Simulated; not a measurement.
Cell and atoms are relaxed with the symmetry kept. Start:

```cif
data_structure
_symmetry_space_group_name_H-M 'P 1'
_symmetry_Int_Tables_number 1
_cell_length_a 5.7056
_cell_length_b 5.7056
_cell_length_c 5.7056
_cell_angle_alpha 60.000
_cell_angle_beta 60.000
_cell_angle_gamma 60.000
_cell_volume 131.34
loop_
_atom_site_label
_atom_site_type_symbol
_atom_site_fract_x
_atom_site_fract_y
_atom_site_fract_z
_atom_site_occupancy
Ba1 Ba 0.25000 0.25000 0.25000 1
Ba2 Ba 0.75000 0.75000 0.75000 1
Fe1 Fe 0.50000 0.50000 0.50000 1
Mo1 Mo 0.00000 0.00000 0.00000 1
O1 O 0.75680 0.24320 0.24320 1
O2 O 0.24320 0.75680 0.24320 1
O3 O 0.24320 0.75680 0.75680 1
O4 O 0.75680 0.24320 0.75680 1
O5 O 0.24320 0.24320 0.75680 1
O6 O 0.75680 0.75680 0.24320 1
```

Level of theory: DFT PBE+U, scalar-relativistic, plane waves, PAW.

Cutoff 420 eV; k points 8×8×8 on the computed 10-atom cell (Γ-centred); Gaussian smearing, width 0.10 eV; U_eff Fe 5.30 eV, Mo 4.38 eV on the d shells (Löwdin-orthogonalised atomic orbitals); collinear spin from starting moments 0 0 4.26 -0.52 0.12 0.12 0.12 0.12 0.12 0.12 μB.

Question: What does it relax to?

Answer: The volume increases by 0.33 Å³/atom to 13.46 Å³/atom, and the energy falls by 4.1 meV/atom. The cell ends with a moment of 4.00 μB (only this magnetic start was tried). Final structure:
```cif
data_structure
_symmetry_space_group_name_H-M 'Fm-3m'
_symmetry_Int_Tables_number 225
_cell_length_a 8.1361
_cell_length_b 8.1361
_cell_length_c 8.1361
_cell_angle_alpha 90.000
_cell_angle_beta 90.000
_cell_angle_gamma 90.000
_cell_volume 538.58
loop_
_atom_site_label
_atom_site_type_symbol
_atom_site_symmetry_multiplicity
_atom_site_Wyckoff_symbol
_atom_site_fract_x
_atom_site_fract_y
_atom_site_fract_z
_atom_site_occupancy
Ba1 Ba 8 c 0.25000 0.75000 0.75000 1
Fe1 Fe 4 b 0.50000 0.00000 0.00000 1
Mo1 Mo 4 a 0.00000 0.00000 0.00000 1
O1 O 24 e 0.24312 0.00000 0.00000 1
```

The state reached may not be the lowest one. Spin-orbit coupling is left out, which matters for the bands of heavy elements.

Cost: 1 run of about 4.3 core-minutes, on Arm Neoverse V2 (shared hosts).